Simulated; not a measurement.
**Which way does CsBr + KCl ⇌ CsCl + KBr run?**

Plane-wave DFT with scalar-relativistic PAW potentials, cutoff 500 eV, Γ-centred meshes chosen by cell and gap, Gaussian smearing with energies taken to zero width. Every cell was relaxed (cell and atoms) in a run of its own, within the symmetry of its start. Functional: r2SCAN.

Total energies hold large constants for each element; a whole number of eV per atom of each element is taken off below, which cancels in a balanced reaction.

| compound | lowest structure computed | structures tried | V (Å³/atom) | gap on mesh (eV) | E (eV per formula unit, common shift removed) |
| --- | --- | --- | --- | --- | --- |
| CsBr | Pm-3m | 2 | 40.38 | 5.19 | -3.8367 |
| KCl | Fm-3m | 1 | 31.09 | 5.83 | -4.4731 |
| CsCl | Pm-3m | 3 | 35.44 | 5.91 | -3.9386 |
| KBr | Fm-3m | 1 | 36.08 | 5.07 | -4.3133 |

Question: Work out the reaction energy at 0 K.

Answer: ΔE = E(CsCl) + E(KBr) − E(CsBr) − E(KCl) = 0.058 eV, or 5.6 kJ per mole of reaction (14.5 meV/atom). The left side is lower: Cs takes Br and K takes Cl. The smaller cation ends with the smaller anion, the pairing that gives the greater sum of ionic lattice energies, which go as 1/(r₊ + r₋). The margin is under 15 meV/atom, within the error of the functional, so another functional could turn the sign. All four are computed as solids; where they are solids at ordinary conditions entropy changes little. A lower structure that wasn't tried would shift the value, and mixed crystals may lie lower than either side.

Spin-orbit coupling is left out, which matters for the bands of heavy elements.

Cost: 4 timed runs behind this (r2SCAN cell relaxation; inputs of 2 atoms) took 4.7 to 47 s of wall time each, on 1 to 8 threads of various Arm Neoverse and Intel Xeon processors (where recorded). Launch command of the longest: `dft run input.yaml --threads 1 --pin off --max-ram 2560MiB --backend cpu --events-out ev --progress --plain --runs-dir out`. Some hosts were shared, so the times are rough. The program was a development build.
